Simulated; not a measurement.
Relaxed structure of tert-butylamine on the (001) surface of SnSe2, one molecule per 51.1 Å² (the molecule's atoms stand last):

```
CELL_PARAMETERS angstrom
7.67810 0.00000 0.00000
-3.83905 6.64943 0.00000
0.00000 0.00000 24.75360
ATOMIC_POSITIONS crystal
Se 0.33333 0.16667 0.32319
Se 0.33333 0.66667 0.32319
Se 0.83333 0.16667 0.32319
Se 0.83333 0.66667 0.32319
Sn 0.99991 0.99964 0.38748
Sn 0.99994 0.50103 0.38740
Sn 0.50012 0.00025 0.38809
Sn 0.50101 0.50093 0.38739
Se 0.16798 0.33605 0.45196
Se 0.16534 0.83484 0.45191
Se 0.66706 0.33412 0.45248
Se 0.66961 0.83483 0.45185
C 0.43089 0.85511 0.66022
C 0.38203 0.76321 0.60312
C 0.47821 0.63185 0.59466
C 0.15358 0.63641 0.59571
N 0.46024 0.91925 0.56076
H 0.37234 0.73792 0.69160
H 0.36415 0.95124 0.66661
H 0.59450 0.94805 0.66584
H 0.44095 0.56220 0.55446
H 0.42463 0.51231 0.62524
H 0.64306 0.72178 0.59789
H 0.11695 0.56612 0.55557
H 0.08264 0.72993 0.59942
H 0.08724 0.51758 0.62647
H 0.40067 0.01162 0.56468
H 0.61280 0.00836 0.56401
```

Computed with DFT PBE+D3(BJ), scalar-relativistic, plane waves, PAW. Cutoff 420 eV; k points 3×3×1 on the computed 28-atom cell (Γ-centred); Gaussian smearing, width 0.05 eV; no spin polarisation. The cell repeats along c with a dipole correction in the vacuum.

The slab and the molecular layer are also computed alone at these places.

Q: How does the adsorption energy per molecule split into interaction and deformation?

A: E_ads = -0.384 eV: interaction of the rigid parts -0.360 eV, deformation of the slab +0.007 eV, deformation of the molecule with its lateral interactions -0.032 eV.

Q: How much charge moves across the plane at z = 12.46 Å, midway between slab and molecule?

A: About 0.02 electrons a cell move down to the slab; half the integral of |Δρ| is 0.15 e.

Wall time of the runs, where recorded: PBE+D3(BJ) cell relaxation (3 atoms), 3.5 s; PBE+D3(BJ) single point (3 runs, 12 to 28 atoms), 5.7 to 31 s each; PBE+D3(BJ) relaxation (5 runs, 12 to 28 atoms), 5.4 s to 10 min each. They ran on 4 threads of various AMD EPYC and Intel Xeon processors. Launch command of the longest: `dft run input.yaml --threads 4 --pin off --max-ram 10240MiB --backend cpu --events-out ev --progress --plain --runs-dir out`. Each time covers all that its run computed. The hosts were shared, and the program was a development build.
